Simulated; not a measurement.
# SrHg: a hydrostatic pressure series

The task here is to estimate one member of a computed series from the others.

Program: an electronic-structure code. Level of theory: DFT PBE, scalar-relativistic, plane waves, PAW. These are calculated values, not measurements.

1 further run of the same task is left out (set aside as unsound or not needed).

## Starting point

The structure is cubic, space group Pm-3m (No. 221). Conventional cell: a = 4.016 Å, b = 4.016 Å, c = 4.016 Å, α = 90.00°, β = 90.00°, γ = 90.00°. Around Sr (site symmetry m-3m) lie 8 Hg at 3.48 Å. Hg (site symmetry m-3m) has 8 Sr at 3.48 Å as nearest neighbours.

Structure file:

```
CELL_PARAMETERS angstrom
4.01614 0.00000 0.00000
0.00000 4.01614 0.00000
0.00000 0.00000 4.01614
ATOMIC_POSITIONS crystal
Sr 0.50000 0.50000 0.50000
Hg 0.00000 0.00000 0.00000
```

It goes back to an entry of the Materials Project, which need not be the stable form.

It is the result of an earlier relaxation at this level (volume 32.39 Å³/atom; gap on the mesh: none (metal)).

The first run:

File input.yaml:

```yaml
crystal:
  lattice:
    - [4.0544138311, 0.0, 0.0]
    - [0.0, 4.0544138311, 0.0]
    - [0.0, 0.0, 4.0544138311]
  atoms:
    - { symbol: Sr, position: [0.5, 0.5, 0.5] }
    - { symbol: Hg, position: [0.0, 0.0, 0.0] }
basis:
  ecutwfc: 420
kpoints:
  mp_grid: { grid: [10, 10, 10] }
hamiltonian:
  xc: pbe
scf:
  occupations: { method: gaussian, width: 0.1 }
output:
  forces: true
  stress: true
  eigenvalues: true
relax:
  adjacent_minimum: "off"
  f_tol: 0.008
  max_steps: 50
  cell: { stress_tol: 0.08, p_target: -3.0 }
```

Steps of the session up to this table: Target pressure -3 GPa; 3 GPa; 8 GPa; 15 GPa; Relaxing at 30 GPa; 60 GPa.

One table of the session follows, with a row left open; its other results are not shown here.

Lengths are those of the vectors of the cell that was run:

| P (GPa) | V (Å³/atom) | a (Å) | b (Å) | c (Å) | ΔH (eV/atom) |
| --- | --- | --- | --- | --- | --- |
| -3 | 37.70 | 4.225 | 4.225 | 4.225 | -0.649 |
| 0 | 32.39 | 4.016 | 4.016 | 4.016 | 0.000 |
| 3 | 29.66 | 3.900 | 3.900 | 3.900 | 0.579 |
| 8 | 26.82 | 3.771 | 3.771 | 3.771 | 1.463 |
| 15 | ? | ? | ? | ? | ? |
| 30 | 21.47 | 3.502 | 3.502 | 3.502 | 4.713 |
| 60 | 18.36 | 3.324 | 3.324 | 3.324 | 8.409 |

**Question.** Estimate the row for P (GPa) = 15.

Worked estimate for «V (Å³/atom)». A straight line through the neighbours (8, 26.82) and (30, 21.47) gives 26.82 + (21.47 − 26.82) × (15 − 8) / (30 − 8) = 25.12; a parabola fitted to 4 rows on both sides gives 25.08.

**Answer.** V (Å³/atom): 24.44; a (Å): 3.656; b (Å): 3.656; c (Å): 3.656; ΔH (eV/atom): 2.577. In «V (Å³/atom)» the line misses by +0.68 and the parabola by +0.64.

ΔH is E + PV over the energy at zero pressure; a, b and c are the vectors of the computed cell. 

Cost: 7 timed runs behind this (inputs of 2 atoms) took 18 to 24 s of wall time each (median 22 s), on one thread (processor not recorded). For example: PBE cell relaxation, 19 s. The program was a development build.
